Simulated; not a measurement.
PaCl4: equation of state with r2SCAN+D3(BJ)+ATM

PaCl4:

```
Pa Cl
1.0
    -4.18850    4.18850    3.74050
     4.18850   -4.18850    3.74050
     4.18850    4.18850   -3.74050
Pa Cl
2 8
Direct
  0.75000 0.25000 0.50000
  0.00000 0.00000 0.00000
  0.08000 0.38700 0.30700
  0.13700 0.33000 0.80700
  0.08000 0.77300 0.69300
  0.52300 0.33000 0.19300
  0.67000 0.47700 0.80700
  0.61300 0.92000 0.69300
  0.67000 0.86300 0.19300
  0.22700 0.92000 0.30700
```

```
Program             : unnamed code
Task                : equation of state
Functional          : r2SCAN
Dispersion          : D3(BJ)+ATM
Potentials or basis : built-in PAW accurate
Cutoff              : 900 eV
Density cutoff      : 7200 eV
k mesh              : 5 × 5 × 5
Occupations         : gaussian, width 0.025 eV
Spin                : no spin polarisation
```

```json
{"Equilibrium volume": "26.28 Å³/atom", "Bulk modulus at fixed shape and positions": "65 GPa", "Pressure derivative of the bulk modulus": "4.2"}
```

Energy against volume, from the lowest point:
| volume (Å³/atom) | energy (meV/atom) |
| --- | --- |
| 25.199 | 9.71 |
| 25.724 | 2.48 |
| 26.249 | 0.00 |
| 26.774 | 1.79 |
| 27.299 | 7.44 |
| 27.824 | 16.56 |

All runs of the series together: 10 min on 4 threads of Arm Neoverse V1 (shared host).

Caveat: the magnetic or orbital state may not be the lowest; the cell was scaled at fixed shape and fractional positions, which overstates the stiffness of a crystal with free parameters, most of all of layers and chains; the PAW data sets were made with another functional, which shifts forces and pressure a little.
